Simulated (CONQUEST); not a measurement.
The system is CdSe (Cadmoselite).

```
Cd Se
1.0
     4.30000    0.00000    0.00000
     0.00000    7.02000    0.00000
     0.00000    0.00000    7.44782
Cd Se
4 4
Direct
  0.00000 0.50000 0.33333
  0.50000 0.50000 0.83333
  0.00000 0.00000 0.66667
  0.50000 0.00000 0.16667
  0.00000 0.88500 0.33333
  0.50000 0.88500 0.83333
  0.00000 0.38500 0.66667
  0.50000 0.38500 0.16667
```

| Quantity | Value |
| --- | --- |
| Program | CONQUEST 1.3 |
| Task | single point |
| Functional | PBE |
| Potentials or basis | PseudoDojo NC PBE, SZP, grid cutoff 120 Ha |
| k mesh | 6 × 4 × 4 |
| Occupations | fermi-dirac, width 0.05 eV |
| Spin | no spin polarisation |

On this cell: pressure 5.1 GPa; largest force 0.395 eV/Å; band gap on the k mesh 1.04 eV.

The same run follows on a disturbed copy (atoms moved at random, drawn with an rms of 0.05 Å):

```xyz
8
Lattice="4.3000 0.0000 0.0000 0.0000 7.0200 0.0000 0.0000 0.0000 7.4478" Properties=species:S:1:pos:R:3 pbc="T T T"
Cd    2.1404    3.5110    6.2088
Cd    4.2904    3.5110    2.4849
Cd    0.0446    0.0033    4.9866
Cd    2.1946    0.0033    1.2627
Se    2.1087    6.1770    6.2343
Se    4.2587    6.1770    2.5104
Se    2.1442    2.6964    1.2187
Se    4.2942    2.6964    4.9427
```

Task: What changes?

Result: The energy moves by +4.3 meV/atom; pressure 5.1 GPa; largest force 0.689 eV/Å; band gap on the k mesh 1.02 eV.

Forces in eV/Å, atoms in the order of the input:
```
Cd   0.011  0.228 -0.194
Cd   0.011  0.228 -0.194
Cd  -0.602  0.335 -0.028
Cd  -0.602  0.335 -0.028
Se   0.623 -0.153 -0.020
Se   0.623 -0.153 -0.020
Se  -0.029 -0.419  0.239
Se  -0.029 -0.419  0.239
```

Stress tensor (GPa, compression positive):
```
 5.37 -0.62  1.07
-0.62  3.71 -0.24
 1.07 -0.24  6.22
```

Caveats: the atomic basis is small; the basis of atomic orbitals isn't converged, which shifts pressures, moduli and gaps.

A k mesh can miss the band edges.

Timing: of two timed runs behind this (PBE single point), the shorter took 36 s of wall time and the longer 37 s, on one thread of Intel Xeon Platinum 8488C (Sapphire Rapids). Launch command: `Conquest`. The hosts were shared with other jobs.
